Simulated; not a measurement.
**Sb: frozen-core PAW against all-electron methods**

```xyz
2
Lattice="2.1771 1.2569 3.8299 -2.1771 1.2569 3.8299 0.0000 -2.5139 3.8299" Properties=species:S:1:pos:R:3 pbc="T T T"
Sb    0.0000    0.0000    3.0822
Sb    0.0000    0.0000    8.4075
```

Atom numbers follow the list: Sb1, Sb2.

The cell is the one relaxed in the Materials Project (mp-104), not relaxed further here; entries there can be hypothetical.

No spin–orbit coupling, which matters for the heavy atoms here.

Methods: DFT, r2SCAN, PAW with the program's default frozen-core files, scalar-relativistic; DFT, r2SCAN, all-electron LAPW, scalar-relativistic.

For PAW: a Γ-centred 11×11×11 k mesh, Fermi–Dirac smearing of 0.05 eV, cutoff 500 eV, no spin polarisation; the PAW files were made with PBE, and the program remakes their frozen cores for this functional. LAPW targets a basis error of 0.5 meV/atom. The runs share mesh, smearing and spin set-up. Plane-wave (PAW) pressures include the program's estimate of the Pulay term.

Stress and pressure are positive in compression.

Levels count from the Fermi level.

PAW results:

| quantity | PAW |
| --- | --- |
| pressure (GPa) | -0.01 |
| stress xx (GPa) | -0.14 |
| stress zz (GPa) | 0.25 |
| highest filled level at Γ (eV) | -2.061 |
| lowest empty level at Γ (eV) | 1.870 |
| highest filled level at H2 (eV) | -1.038 |
| lowest empty level at H2 (eV) | 0.735 |
| highest filled level at H0 (eV) | -1.038 |
| lowest empty level at H0 (eV) | 0.735 |

Q: What does all-electron LAPW give for the same quantities?

A: 
```tsv
quantity	LAPW
pressure (GPa)	0.00
stress xx (GPa)	-0.14
stress zz (GPa)	0.26
highest filled level at Γ (eV)	-2.063
lowest empty level at Γ (eV)	1.869
highest filled level at H2 (eV)	-1.041
lowest empty level at H2 (eV)	0.735
highest filled level at H0 (eV)	-1.041
lowest empty level at H0 (eV)	0.735
```

Of two timed runs behind this (inputs of 2 atoms), the shorter took 23 s of wall time and the longer 37 s, on one thread (processor not recorded). The program was a development build.
